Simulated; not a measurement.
TaS2:

```
Ta S
1.0
     3.35000    0.00000    0.00000
    -1.67500    2.90119    0.00000
     0.00000    0.00000    5.86000
Ta S
1 2
Direct
  0.00000 0.00000 0.00000
  0.66667 0.33333 0.75000
  0.33333 0.66667 0.25000
```

- Program: an electronic-structure code
- Task: relaxation of cell and atoms
- Functional: revPBE
- Potentials or basis: built-in PAW
- Cutoff: 420 eV (not typed: the program's choice for these potentials)
- k mesh: 9 × 9 × 5
- Occupations: fermi-dirac, width 0.05 eV
- Spin: no spin polarisation

At the start: volume 18.98 Å³/atom.

How do energy, volume and symmetry change on relaxing?

It ends after 20 steps and the volume is 28.01 Å³/atom (+47.5 %); space group P-3m1 (No. 164, to 0.05 Å).

Step by step:
| step | energy change (eV) | largest force (eV/Å) | volume (Å³) |
| --- | --- | --- | --- |
| 1 | 0.0000 | 1.2924 | 56.95 |
| 2 | -0.1655 | 0.4865 | 61.78 |
| 3 | -0.2068 | 0.1737 | 65.79 |
| 4 | -0.2294 | 0.1729 | 66.88 |
| 5 | -0.2401 | 0.0625 | 68.92 |
| 6 | -0.2431 | 0.0517 | 70.96 |
| 7 | -0.2434 | 0.0028 | 71.40 |
| 8 | -0.2558 | 0.0068 | 71.40 |
| 9 | -0.2596 | 0.0053 | 73.06 |
| 10 | -0.2630 | 0.0533 | 75.96 |
| 11 | -0.2639 | 0.0010 | 77.25 |
| 12 | -0.2640 | 0.0467 | 79.71 |
| 13 | -0.2641 | 0.0005 | 79.85 |
| 14 | -0.2641 | 0.0004 | 80.17 |
| 15 | -0.2670 | 0.0003 | 80.17 |
| 16 | -0.2672 | 0.0132 | 81.96 |
| 17 | -0.2672 | 0.0148 | 83.32 |
| 18 | -0.2671 | 0.0004 | 83.77 |
| 19 | -0.2671 | 0.0009 | 84.03 |
| 20 | -0.2678 | 0.0008 | 84.03 |

Final structure:
```xyz
3
Lattice="3.4007 0.0000 0.0000 -1.7004 2.9451 0.0000 0.0000 0.0000 8.3903" Properties=species:S:1:pos:R:3 pbc="T T T"
Ta    0.0000    0.0000    0.0000
S     1.7004    0.9817    6.8567
S     0.0000    1.9634    1.5336
```

Caveat: the volume moved by over 15 %; the plane-wave basis is chosen anew once the cell has moved, so the energies of steps on either side of that aren't comparable; this functional lacks dispersion, which binds the layers, so the pressure and a relaxed spacing across them are unreliable, and here the layers came unbound; the volume moved by +48 % from the deposited cell, more than functionals usually miss; the PAW data sets come from PBE, with cores solved anew for the run's functional, which leaves a small shift of forces and pressure.

Time and hardware: the revPBE cell relaxation behind this (3 atoms in its input) took 31 s (wall time) on 2 threads of Arm Neoverse V1, with a peak memory of 0.4 GiB. Launch command: `dft run input.yaml --threads 2 --pin off --max-ram 5120MiB --backend cpu --events-out ev --progress --plain --runs-dir out`. The host was shared with other jobs. The program was a development build.
